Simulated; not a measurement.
# PbO2 (Fm-3m): a series of runs

The runs below take PbO2 through relaxation of cell and atoms, with PBEsol.

Everything below comes from runs of the program. Logs are shortened: lines on timing, memory, paths and dates and some standing lists are left out, and cuts for length are marked.

## 1. The structure

It takes space group Fm-3m (No. 225, cubic). The conventional cell has a = 5.404 Å, b = 5.404 Å, c = 5.404 Å, α = 90.00°, β = 90.00°, γ = 90.00°. Pb (site symmetry m-3m) has 8 O at 2.34 Å as nearest neighbours. Around O (site symmetry -43m) lie 4 Pb at 2.34 Å.

The cell comes from a database or a generator and needn't be the stable form of this composition.

## 2. Relaxation of cell and atoms, PBEsol, target pressure 5 GPa, at which the enthalpy is minimised

input.yaml reads:

```yaml
crystal:
  lattice:
    - [0.0, 2.701992, 2.701992]
    - [2.701992, 0.0, 2.701992]
    - [2.701992, 2.701992, 0.0]
  atoms:
    - { symbol: Pb, position: [0.0, 0.0, 0.0] }
    - { symbol: O, position: [0.75, 0.75, 0.75] }
    - { symbol: O, position: [0.25, 0.25, 0.25] }
hamiltonian:
  xc: pbesol
  pseudopotentials: { kind: paw }
kpoints:
  mp_grid: { grid: [9, 9, 9] }
scf:
  occupations: { method: fermi_dirac, width: 0.05 }
output:
  forces: true
  stress: true
  eigenvalues: true
  write_density: true
  write_potential: true
  elf: true
  volumetric_format: npy
relax:
  f_tol: 0.01
  max_steps: 40
  cell: { stress_tol: 0.05, p_target: 5.0 }
```

Potentials or basis: built-in PAW.

On the command line:

```bash
dft run input.yaml --threads 2 --pin off --max-ram 5632MiB --backend cpu --events-out ev --progress --plain --runs-dir out
```

What it wrote:

```text
Warning: RAYON_NUM_THREADS=2 ignored (pool sized by the plan → 2); use --threads N
Engine: dft, aarch64-unknown-linux-gnu
Pseudopotentials: kind: paw
Pseudopotential: Pb, paw, valence charge 14, recommended cutoff 420 eV (normal), Pb.paw
Pseudopotential: O, paw, valence charge 6, recommended cutoff 420 eV (normal), O.paw
Functional definition: PBEsol
  exchange = pbesol_x
  correlation = pbesol_c
Crystal: 3 atoms, lattice volume = 39.453 Å³
Basis set: ecut = 420 eV, 749 PW (Γ), exchange–correlation on 54×54×54 points (8 copies of the dense FFT grid, shifted against one another)
Bands: 17, of which v1, the nominal top of the filled ones, is band 13 counted from 1 (12 counted from 0)
Symmetry: 48 space group operations
Space group: Fm-3m (ITA 225), of the structure as read, at distance tolerance 3.4e-5 Å
k-points: 35 of 729
Non-local potential: Pb, projectors of the file, l = 0: 2, l = 1: 2, l = 2: 2, l = 3: 2
Non-local potential: O, projectors of the file, l = 0: 2, l = 1: 2, l = 2: 1
PAW form: soft (Blöchl's): semilocal exchange-correlation on the pseudo side does not see the compensation charge
PAW frozen core: Pb, regenerated for the run's functional, and the local potential with it (the file was generated under x = pbe(κ = 0.804, μ = 0.2195149727645171), c = pbe(β = 0.06672455060314922))
PAW frozen core: O, regenerated for the run's functional, and the local potential with it (the file was generated under x = pbe(κ = 0.804, μ = 0.2195149727645171), c = pbe(β = 0.06672455060314922))
PAW one-centre angular grid: Pb, 590 points (default); XC on 64 Gauss nodes
PAW one-centre angular grid: O, 110 points (default); XC on 64 Gauss nodes
Initial density: superposition of atomic densities (neutral atoms: chi_scale 0, normalization atom), corrected by the library's trained network
Initial wavefunctions: pseudopotential atomic-orbital guess
Functional: x = pbesol(κ = 0.804, μ = 0.12345679012345678), c = pbesol(β = 0.046)
SCF iter   1: F=—  HF=-12873.888382 eV  |F-HF|=—  |Δ(HF+E_count)|=         —  Δρ=1.59e-2  dr2=7.87e-2  ethr=1.77e-3  ⟨swp⟩=5.9  Hψ=3164  notcnv=0
preconditioner: auto → none  [insulator: Δε(μ)=0.502 eV  Ē_g=16.530 eV  σ=0.050 eV  W_gap=0.72  n_scr=14 (ndim 8)  ℏωp=30.1 eV  f_vac=0.058  D(μ)=0.66/eV (n_scr^D=0)  ε∞_Penn≈4.3]
SCF iter   2: F=—  HF=-12873.871219 eV  |F-HF|=—  |Δ(HF+E_count)|=   1.72e-2  Δρ=8.11e-3  dr2=2.18e-2  ethr=3.03e-4  ⟨swp⟩=2.3  Hψ=1448  notcnv=0
SCF iter   3: F=—  HF=-12873.864741 eV  |F-HF|=—  |Δ(HF+E_count)|=   6.48e-3  Δρ=1.22e-3  dr2=3.87e-4  ethr=8.38e-5  ⟨swp⟩=2.0  Hψ=930  notcnv=0
SCF iter   4: F=—  HF=-12873.864743 eV  |F-HF|=—  |Δ(HF+E_count)|=   1.96e-6  Δρ=5.24e-4  dr2=3.71e-5  ethr=1.49e-6  ⟨swp⟩=2.0  Hψ=1042  notcnv=0
SCF iter   5: F=—  HF=-12873.864769 eV  |F-HF|=—  |Δ(HF+E_count)|=   2.54e-5  Δρ=6.47e-5  dr2=2.50e-6  ethr=1.43e-7  ⟨swp⟩=2.9  Hψ=1034  notcnv=0
SCF iter   6: F=-12873.864768 eV  HF=-12873.864768 eV  |F-HF|=9.13e-8  |Δ(HF+E_count)|=   1.16e-6  Δρ=1.39e-5  dr2=9.55e-8  ethr=3.85e-10  ⟨swp⟩=9.8  Hψ=5048  notcnv=0
SCF 1 converged in 6 iterations: F = -12873.864768 eV  dr2 = 9.55e-8
relax step   1: F+E_penalty+E_count = -12873.86476751 eV  Δ(F+E_penalty+E_count) = +0.000e0 eV  max|allowed force component| = 9.252e-18 eV/Å  Δτ_max = 0.0000 Å  P = -5.685 GPa  Ω = 39.453 Å³  (6 SCF iters, dr2 threshold 1.00e-7 eV, accepted)
Crystal: 3 atoms, lattice volume = 35.851 Å³
Basis set: ecut = 420 eV, 725 PW (Γ), exchange–correlation on 54×54×54 points (8 copies of the dense FFT grid, shifted against one another)
Initial density: handed on by an earlier stage of this run
[... 62 lines left out ...]
SCF 7 converged in 5 iterations: F = -12873.876872 eV  dr2 = 4.14e-12
relax step   7: F+E_penalty+E_count = -12873.87687230 eV  Δ(F+E_penalty+E_count) = +1.981e-4 eV  max|allowed force component| = 5.628e-17 eV/Å  Δτ_max = 0.0000 Å  P = +4.995 GPa  Ω = 36.747 Å³  stress off target by 5.46e-3 GPa  SCF on the basis re-selected at this cell (its energy is not comparable with the rows above)  (5 SCF iters)
basis re-selected at this cell: Δ(F+E_penalty+E_count) = +1.981e-4 eV, ΔP = -0.010 GPa vs the last step (what re-selecting the basis moved, of the pressure what is left beyond the Pulay correction that the steps carried, after the strain that the cell walked since its last selection, with what the two solves' SCF thresholds leave and, on support functions, any second-order correction that the steps lacked; it is no measure of the basis error at this ecutwfc). This SCF's stress stands 5.46e-3 GPa from its target on what of the cell is left free (relax.cell.stress_tol is 5.00e-2 GPa) and its largest allowed force component is 5.63e-17 eV/Å (relax.f_tol is 1.00e-2 eV/Å): within both
SCF converged after 5 iterations
Free energy (F): -12873.876872 eV
Harris-Foulkes:  -12873.876872 eV  (|F-HF|=1.82e-12)
Internal energy: -12873.871144 eV  (E = F + TS)
E sigma→0 (E₀):  -12873.874008 eV
Entropy (-TS):   -0.005728 eV (-1.909 meV/atom)
Fermi energy:    10.720803 eV
--- Per-component energies (eV) ---
  E_band       = 19.000597
  E_kinetic    = 641.873058
  E_local      = -1436.649106  (includes V_loc(G=0)·N_el)
  E_nonlocal   = 454.474809
  E_hartree    = 549.906588
  E_xc         = -360.634222
  E_vxc        = -315.316071  (∫ρ·V_xc dr)
  E_paw        = -10572.035075  (= ΣΔE_a)
  E_vpaw       = -425.200036  (= ΣTr[D̂ρ^β])
  E_aug_tail   = 0.004819  (compensation charges beyond the density's cutoff)
  E_ewald      = -2150.944708
  E_core_change = 0.132692  (= ΣΔE_core)
  E_smearing   = -0.005728  (= −TS)
  E_closure    = -0.000000  (closes the sum)
  Σ components = -12873.876872   (vs F -12873.876872, Δ=0.00e0)
--- Forces (eV/Å), atoms counted from 1 ---
  atom   1  Pb    -0.00000000     0.00000000     0.00000000
  atom   2  O      0.00000000    -0.00000000     0.00000000
  atom   3  O      0.00000000     0.00000000    -0.00000000
  max |Σ_I F_I| component: 3.24e-17 eV/Å
--- Stress (GPa, compression-positive) ---
        4.994535      -0.000000      -0.000000
       -0.000000       4.994535      -0.000000
       -0.000000      -0.000000       4.994535
  P = ⅓ Tr σ = 4.9945 GPa (49.945 kbar)
--- Band table (eV; the first three rows and the last of 35) ---
  k-point 0: bands = ["-8.3496", "-5.0199", "-5.0199", "-5.0199", "-5.0025", "-4.6849", "-4.6849", "8.5089", "8.6176", "8.6176", "8.6176", "9.3523", "9.3523", "9.3523", "17.7711", "17.7711", "17.7711"]
  k-point 1: bands = ["-8.2353", "-5.7039", "-5.0002", "-5.0002", "-4.6866", "-4.6866", "-4.2958", "7.1922", "8.4238", "8.4819", "8.4819", "9.3436", "9.3436", "10.6547", "17.4991", "18.0580", "18.0580"]
  k-point 2: bands = ["-7.9412", "-6.2428", "-4.9577", "-4.9577", "-4.6823", "-4.6823", "-3.7139", "5.7085", "7.9669", "8.1696", "8.1696", "9.3024", "9.3024", "12.0704", "17.3318", "18.8243", "18.8243"]
  k-point 34: bands = ["-7.1130", "-7.0499", "-4.7920", "-4.6934", "-4.6623", "-3.8798", "-3.4773", "2.2817", "5.5359", "7.5282", "8.2483", "10.2026", "10.6690", "13.3328", "18.9755", "20.1239", "20.2079"]
--- Relaxed structure (5 steps of the walk, 5 accepted, 2 SCFs on fresh bases) ---
  F+E_penalty+E_count = -12873.87687230 eV   max|allowed force component| = 5.628e-17 eV/Å   (the final SCF, on the basis selected at the relaxed cell)
  cell:  # Å, volume = 36.7474 Å³
    - [1.6623651255429247e-33, 2.6387548133692125, 2.638754813369213]
    - [2.6387548133692125, 1.1050588098234927e-33, 2.638754813369213]
    - [2.6387548133692125, 2.6387548133692125, -6.146292514680306e-34]
  atoms:
    - { symbol: Pb, position: [8.479130075183972e-34, -6.019662616861125e-34, -5.738757402753308e-34] }
    - { symbol: O, position: [0.75, 0.75, 0.75] }
    - { symbol: O, position: [0.25, 0.25, 0.25] }
```

v_z.tsv:

```text
# z_ang	v_es[eV]	v_tot[eV]
# format = dft-planar-average/11
# xc	pbesol
# density_cutoff_ev	1680
# datasets	Pb=:simpson_from_first_knot:soft:shift=-1150160	O=:simpson_from_first_knot:soft:shift=-234619
# lattice	0.000000000	2.638754813	2.638754813
# lattice	2.638754813	0.000000000	2.638754813
# lattice	2.638754813	2.638754813	-0.000000000
# sites	3
# site	82	-0.000000000	0.000000000	0.000000000
# site	8	3.958132220	3.958132220	3.958132220
# site	8	1.319377407	1.319377407	1.319377407
0.000000	2.151752e0	-1.181318e1
0.149271	1.800511e0	-1.213900e1
0.298541	1.066368e0	-1.278374e1
0.447812	5.263948e-1	-1.309194e1
0.597082	5.282398e-1	-1.269872e1
0.746353	1.270422e0	-1.143081e1
[... 17 lines left out ...]
3.433222	1.066368e0	-1.278374e1
3.582492	1.800511e0	-1.213900e1
```

Wall time 5.9 s (2 threads of Arm Neoverse V2, shared host); peak memory 0.32 GiB.

Results:

- Free energy: -12873.8769 eV
- Relaxed volume: 12.25 Å³/atom
- Relaxed cell: a = 3.732 Å, b = 3.732 Å, c = 3.732 Å, α = 60.00°, β = 60.00°, γ = 60.00°
- Space group after relaxing (to 0.05 Å): Fm-3m (No. 225)
- Energy change on relaxing (the enthalpy is what falls): -4.0 meV/atom
- Ionic steps: 7
- Pressure after relaxing: 5.0 GPa
- Band gap on the k mesh: none (metal or under the smearing width)

Step by step:
```csv
step,energy change (eV),largest force (eV/Å),volume (Å³)
1,0.0000,0.0000,39.45
2,0.0190,0.0000,35.85
3,-0.0247,0.0000,36.93
4,-0.0222,0.0000,36.83
5,-0.0144,0.0000,36.83
6,-0.0123,0.0000,36.75
7,-0.0121,0.0000,36.75
```

Final structure:
```
CELL_PARAMETERS angstrom
0.00000 2.63875 2.63875
2.63875 0.00000 2.63875
2.63875 2.63875 0.00000
ATOMIC_POSITIONS crystal
Pb 0.00000 0.00000 0.00000
O 0.75000 0.75000 0.75000
O 0.25000 0.25000 0.25000
```

Caveat: the plane-wave basis is chosen anew once the cell has moved, so the energies of steps on either side of that aren't comparable; the pressure holds a Pulay correction of +0.7 GPa for the finite cutoff; the PAW data sets come from PBE, with cores solved anew for the run's functional, which leaves a small shift of forces and pressure. The run has no spin-orbit coupling, so splittings on Pb are missing.

## 3. Relaxation of cell and atoms, PBEsol, target pressure 10 GPa, at which the enthalpy is minimised

input.yaml: that of step 2 with these lines changed.

```diff
@@ -20,6 +20,2 @@
   eigenvalues: true
-  write_density: true
-  write_potential: true
-  elf: true
-  volumetric_format: npy
 relax:
@@ -27,2 +23,2 @@
   max_steps: 40
-  cell: { stress_tol: 0.05, p_target: 5.0 }
+  cell: { stress_tol: 0.05, p_target: 10.0 }
```

Potentials or basis: built-in PAW.

On the command line:

```bash
dft run input.yaml --threads 2 --pin off --max-ram 5632MiB --backend cpu --events-out ev --progress --plain --runs-dir out
```

What it wrote:

```text
Warning: RAYON_NUM_THREADS=2 ignored (pool sized by the plan → 2); use --threads N
[... 7 set-up lines as earlier in the session ...]
Crystal: 3 atoms, lattice volume = 39.453 Å³
Basis set: ecut = 420 eV, 749 PW (Γ), exchange–correlation on 54×54×54 points (8 copies of the dense FFT grid, shifted against one another)
Bands: 17, of which v1, the nominal top of the filled ones, is band 13 counted from 1 (12 counted from 0)
[... 2 set-up lines as earlier in the session ...]
k-points: 35 of 729
[... 7 set-up lines as earlier in the session ...]
[... 100 lines left out ...]
  E_aug_tail   = 0.004770  (compensation charges beyond the density's cutoff)
  E_ewald      = -2170.396099
  E_core_change = 0.132692  (= ΣΔE_core)
  E_smearing   = -0.004934  (= −TS)
  E_closure    = 0.000000  (closes the sum)
  Σ components = -12873.831310   (vs F -12873.831310, Δ=0.00e0)
--- Forces (eV/Å), atoms counted from 1 ---
  atom   1  Pb     0.00000000    -0.00000000    -0.00000000
  atom   2  O      0.00000000     0.00000000     0.00000000
  atom   3  O     -0.00000000    -0.00000000    -0.00000000
  max |Σ_I F_I| component: 2.31e-17 eV/Å
--- Stress (GPa, compression-positive) ---
        9.979605      -0.000000      -0.000000
       -0.000000       9.979605      -0.000000
       -0.000000      -0.000000       9.979605
  P = ⅓ Tr σ = 9.9796 GPa (99.796 kbar)
--- Band table (eV; the first three rows and the last of 35) ---
  k-point 0: bands = ["-8.1030", "-4.5869", "-4.5869", "-4.5869", "-4.5636", "-4.2123", "-4.2123", "9.0702", "9.0702", "9.0702", "9.2264", "9.7854", "9.7854", "9.7854", "18.3343", "18.3343", "18.3343"]
  k-point 1: bands = ["-7.9834", "-5.3040", "-4.5652", "-4.5652", "-4.2142", "-4.2142", "-3.8192", "7.7251", "8.8973", "8.9218", "8.9218", "9.7828", "9.7828", "11.2339", "18.0590", "18.6334", "18.6334"]
  k-point 2: bands = ["-7.6739", "-5.8702", "-4.5182", "-4.5182", "-4.2099", "-4.2099", "-3.2011", "6.1853", "8.4051", "8.5843", "8.5843", "9.7500", "9.7500", "12.7004", "17.8979", "19.4334", "19.4334"]
  k-point 34: bands = ["-6.7807", "-6.7179", "-4.3342", "-4.2259", "-4.1890", "-3.3784", "-2.9525", "2.6141", "5.8563", "7.9204", "8.6678", "10.6594", "11.1659", "13.9932", "19.6035", "20.8031", "20.8530"]
--- Relaxed structure (5 steps of the walk, 5 accepted, 2 SCFs on fresh bases) ---
  F+E_penalty+E_count = -12873.83130953 eV   max|allowed force component| = 1.018e-16 eV/Å   (the final SCF, on the basis selected at the relaxed cell)
  cell:  # Å, volume = 35.7683 Å³
    - [2.579532146627029e-34, 2.615105926770048, 2.615105926770048]
    - [2.615105926770048, 8.057056972042517e-34, 2.615105926770048]
    - [2.615105926770048, 2.615105926770048, 7.0061365452314365e-34]
  atoms:
    - { symbol: Pb, position: [9.198717661103338e-34, -6.807929671427996e-34, -5.806818137449036e-34] }
    - { symbol: O, position: [0.7500000000000001, 0.7500000000000001, 0.7500000000000001] }
    - { symbol: O, position: [0.25000000000000006, 0.25000000000000006, 0.25000000000000006] }
```

It took 5.7 s on 2 threads of Arm Neoverse V2, shared host; peak memory 0.32 GiB.

Results:

```yaml
Free_energy: -12873.8313 eV
Relaxed_volume: 11.92 Å³/atom
Relaxed_cell: a = 3.698 Å, b = 3.698 Å, c = 3.698 Å, α = 60.00°, β = 60.00°, γ = 60.00°
Space_group_after_relaxing_to_0.05_Å: Fm-3m (No. 225)
Energy_change_on_relaxing_the_enthalpy_is_what_falls: +11.2 meV/atom
Ionic_steps: 7
Pressure_after_relaxing: 10.0 GPa
Band_gap_on_the_k_mesh: none (metal or under the smearing width)
```

The path:
| step | energy change (eV) | largest force (eV/Å) | volume (Å³) |
| --- | --- | --- | --- |
| 1 | 0.0000 | 0.0000 | 39.45 |
| 2 | 0.1603 | 0.0000 | 34.24 |
| 3 | 0.0053 | 0.0000 | 36.11 |
| 4 | 0.0183 | 0.0000 | 35.86 |
| 5 | 0.0279 | 0.0000 | 35.86 |
| 6 | 0.0331 | 0.0000 | 35.77 |
| 7 | 0.0335 | 0.0000 | 35.77 |

Final structure:
```cif
data_structure
_symmetry_space_group_name_H-M 'P 1'
_symmetry_Int_Tables_number 1
_cell_length_a 3.6983
_cell_length_b 3.6983
_cell_length_c 3.6983
_cell_angle_alpha 60.000
_cell_angle_beta 60.000
_cell_angle_gamma 60.000
_cell_volume 35.77
loop_
_atom_site_label
_atom_site_type_symbol
_atom_site_fract_x
_atom_site_fract_y
_atom_site_fract_z
_atom_site_occupancy
Pb1 Pb 0.00000 0.00000 0.00000 1
O1 O 0.75000 0.75000 0.75000 1
O2 O 0.25000 0.25000 0.25000 1
```

Levels at points of the mesh, in eV from the Fermi level:
```csv
k point,band 11,band 12,band 13,band 14,band 15,band 16
"(0.00, 0.00, 0.00)",-2.01,-1.45,-1.45,-1.45,7.10,7.10
```

Caveat: the plane-wave basis is chosen anew once the cell has moved, so the energies of steps on either side of that aren't comparable; the pressure holds a Pulay correction of +0.7 GPa for the finite cutoff; the PAW data sets come from PBE, with cores solved anew for the run's functional, which leaves a small shift of forces and pressure.

## 4. Relaxation of cell and atoms, PBEsol, target pressure 20 GPa, at which the enthalpy is minimised

input.yaml: that of step 3 with these lines changed.

```diff
@@ -23,2 +23,2 @@
   max_steps: 40
-  cell: { stress_tol: 0.05, p_target: 10.0 }
+  cell: { stress_tol: 0.05, p_target: 20.0 }
```

On the command line:

```bash
dft run input.yaml --threads 2 --pin off --max-ram 5632MiB --backend cpu --events-out ev --progress --plain --runs-dir out
```

Run time: 5.4 s. Hardware: 2 threads of Arm Neoverse V2, shared host; peak memory 0.32 GiB.

The run converged. Its results:

```yaml
Free_energy: -12873.6831 eV
Relaxed_volume: 11.39 Å³/atom
Relaxed_cell: a = 3.642 Å, b = 3.642 Å, c = 3.642 Å, α = 60.00°, β = 60.00°, γ = 60.00°
Space_group_after_relaxing_to_0.05_Å: Fm-3m (No. 225)
Energy_change_on_relaxing_the_enthalpy_is_what_falls: +60.6 meV/atom
Ionic_steps: 7
Pressure_after_relaxing: 20.0 GPa
Band_gap_on_the_k_mesh: none (metal or under the smearing width)
```

The path:
| step | energy change (eV) | largest force (eV/Å) | volume (Å³) |
| --- | --- | --- | --- |
| 1 | 0.0000 | 0.0000 | 39.45 |
| 2 | 0.1962 | 0.0000 | 33.96 |
| 3 | 0.1506 | 0.0000 | 34.33 |
| 4 | 0.1592 | 0.0000 | 34.25 |
| 5 | 0.1704 | 0.0000 | 34.25 |
| 6 | 0.1811 | 0.0000 | 34.16 |
| 7 | 0.1817 | 0.0000 | 34.16 |

Final structure:
```
Pb O
1.0
     0.00000    2.57535    2.57535
     2.57535    0.00000    2.57535
     2.57535    2.57535    0.00000
Pb O
1 2
Direct
  0.00000 0.00000 0.00000
  0.75000 0.75000 0.75000
  0.25000 0.25000 0.25000
```

Levels at points of the mesh, in eV from the Fermi level:
```tsv
k point	band 10	band 11	band 12	band 13	band 14	band 15	band 16	band 17
(0.00, 0.00, 0.00)	-2.31	-1.69	-1.64	-1.64	-1.64	7.14	7.14	7.14
```

Caveat: the plane-wave basis is chosen anew once the cell has moved, so the energies of steps on either side of that aren't comparable; the pressure holds a Pulay correction of +0.8 GPa for the finite cutoff; the PAW data sets come from PBE, with cores solved anew for the run's functional, which leaves a small shift of forces and pressure.

## 5. Relaxation of cell and atoms, PBEsol, target pressure 30 GPa, at which the enthalpy is minimised

input.yaml: that of step 4 with these lines changed.

```diff
@@ -23,2 +23,2 @@
   max_steps: 40
-  cell: { stress_tol: 0.05, p_target: 20.0 }
+  cell: { stress_tol: 0.05, p_target: 30.0 }
```

On the command line:

```bash
dft run input.yaml --threads 2 --pin off --max-ram 5632MiB --backend cpu --events-out ev --progress --plain --runs-dir out
```

Wall time 6.2 s (2 threads of Arm Neoverse V2, shared host); peak memory 0.32 GiB.

The run converged. Its results:

```yaml
Free_energy: -12873.4889 eV
Relaxed_volume: 10.97 Å³/atom
Relaxed_cell: a = 3.597 Å, b = 3.597 Å, c = 3.597 Å, α = 60.00°, β = 60.00°, γ = 60.00°
Space_group_after_relaxing_to_0.05_Å: Fm-3m (No. 225)
Energy_change_on_relaxing_the_enthalpy_is_what_falls: +125.3 meV/atom
Ionic_steps: 8
Pressure_after_relaxing: 30.0 GPa
Band_gap_on_the_k_mesh: none (metal or under the smearing width)
```

Step by step:
```csv
step,energy change (eV),largest force (eV/Å),volume (Å³)
1,0.0000,0.0000,39.45
2,0.1962,0.0000,33.96
3,0.4092,0.0000,32.67
4,0.3455,0.0000,33.01
5,0.3484,0.0000,32.99
6,0.3604,0.0000,32.99
7,0.3755,0.0000,32.91
8,0.3759,0.0000,32.91
```

Final structure:
```
Pb O
1.0
     0.00000    2.54346    2.54346
     2.54346    0.00000    2.54346
     2.54346    2.54346    0.00000
Pb O
1 2
Direct
  0.00000 0.00000 0.00000
  0.75000 0.75000 0.75000
  0.25000 0.25000 0.25000
```

Levels at points of the mesh, in eV from the Fermi level:
```csv
k point,band 11,band 12,band 13,band 14,band 15,band 16
"(0.00, 0.00, 0.00)",-1.77,-1.77,-1.77,-1.38,7.19,7.19
```

Caveat: the volume moved by over 15 %; the plane-wave basis is chosen anew once the cell has moved, so the energies of steps on either side of that aren't comparable; the pressure holds a Pulay correction of +0.8 GPa for the finite cutoff; the PAW data sets come from PBE, with cores solved anew for the run's functional, which leaves a small shift of forces and pressure. Spin-orbit coupling is left out, which matters for the levels of Pb.

## 6. The runs side by side

| cell | target pressure (GPa) | gap on the mesh (eV) | pressure (GPa) |
| --- | --- | --- | --- |
| relaxed to 5 GPa | 5 | none | 5.0 |
| relaxed to 10 GPa | 10 | none | 10.0 |
| relaxed to 20 GPa | 20 | none | 20.0 |
| relaxed to 30 GPa | 30 | none | 30.0 |

Alike in all rows: task relaxation of cell and atoms; level PBEsol; potentials or basis built-in PAW; no spin polarisation; k mesh 9 × 9 × 9; cutoff (eV) 420; smearing fermi-dirac 0.05 eV.

Caveats: the plane-wave basis is chosen anew once the cell has moved, so the energies of steps on either side of that aren't comparable; the PAW data sets come from PBE, with cores solved anew for the run's functional, which leaves a small shift of forces and pressure; the volume moved by over 15 % (some runs).

Absolute energies hang on the potentials; compare differences alone.
